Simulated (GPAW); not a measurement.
Crystal: SiO2.

```
Si O
1.0
     4.23317    0.00000    0.00000
     0.00000    4.23317    0.00000
     0.00000    0.00000    2.69349
Si O
2 4
Direct
  0.00000 0.00000 0.00000
  0.50000 0.50000 0.50000
  0.80684 0.19316 0.50000
  0.30684 0.30684 0.00000
  0.19316 0.80684 0.50000
  0.69316 0.69316 0.00000
```

The cell comes from a database or a generator and needn't be the stable form of this composition.

Program: GPAW 26.7.0. Alike in all runs: no spin polarisation; cell as given; cutoff (eV) 800; smearing fermi-dirac 0.05 eV.

Order these runs on this cell by their pressure, lowest first.
A. level PBEsol; potentials or basis PAW data sets generated in the run's folder for this functional, pw; k mesh 6 × 6 × 10
B. level LDA; potentials or basis the program's PAW data sets (release 1.2.1) made for this functional, pw; k mesh 5 × 5 × 8; band path GXMGZRAZ,XR,MA; band points 60
C. level PBE; potentials or basis GPAW PAW data sets (gpaw-data 1.2.1), pw; k mesh 6 × 6 × 10
D. level r2SCAN; potentials or basis GPAW PAW data sets (gpaw-data 1.2.1), pw; k mesh 5 × 5 × 8; band path GXMGZRAZ,XR,MA; band points 60

B (-10.0 GPa), D (-6.4 GPa), A (-2.8 GPa), C (3.6 GPa).

Caveats: the PAW data sets were made with another functional, which shifts forces and pressure a little (some runs).

Not every run made on this cell is shown here.

Wall time of the runs with 6 atoms in the input: PBE single point, 69 s; PBEsol single point, 1.8 min; LDA band structure, 1.9 min; r2SCAN band structure, 4 min. They ran on one thread of various Arm Neoverse and Intel Xeon processors. This isn't a like-for-like benchmark. The hosts were shared, so the times are rough.
